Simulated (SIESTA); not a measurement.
The system is MnSe.

```xyz
2
Lattice="0.0000 2.7343 2.7343 2.7343 0.0000 2.7343 2.7343 2.7343 0.0000" Properties=species:S:1:pos:R:3 pbc="T T T"
Se    2.7343    2.7343    2.7343
Mn    0.0000    0.0000    0.0000
```

The cell is a database's computed one.

Program: SIESTA 5.4.2. Alike in all runs: task band structure; spin collinear, ferromagnetic start; cell as given; k mesh 8 × 8 × 8; smearing fermi-dirac 0.05 eV; grid cutoff 800 Ry.

Q: Order these runs on this cell by their pressure, lowest first.
A. level BLYP; potentials or basis PseudoDojo 0.4 standard (PBE files), DZP (energy shift 0.003 Ry; two zetas on semicore shells); energy shift 0.003 Ry
B. level PBEsol; potentials or basis PseudoDojo 0.4 standard (PBEsol files), DZP (energy shift 0.003 Ry; two zetas on semicore shells); energy shift 0.003 Ry
C. level LDA; potentials or basis PseudoDojo 0.4 standard (LDA files), DZP (energy shift 0.002 Ry); energy shift 0.002 Ry

A: C (-7.5 GPa), B (-5.3 GPa), A (2.3 GPa).

Caveats: the basis of atomic orbitals isn't converged, which shifts pressures, moduli and gaps; a cell with one magnetic atom can't hold antiferromagnetic order, which such compounds often take; short orbitals over semicore shells can move pressures by several GPa (some runs); semicore shells carry a single zeta, which can move pressures by several GPa and volumes by a few percent (some runs); the potentials were made for another functional, which shifts forces and pressure (some runs).

Not every run made on this cell is shown here.

Wall-clock times with 2 atoms in the input: LDA band structure, 42 s on one thread of Arm Neoverse V2; BLYP band structure, 46 s on one thread of Intel Xeon 6975P-C (Granite Rapids); PBEsol band structure, 53 s on one thread of Arm Neoverse V2. Launch command of the longest: `siesta < MnSe.fdf > MnSe.out 2>&1`. Each time covers all that its run computed. The hosts were shared with other jobs.
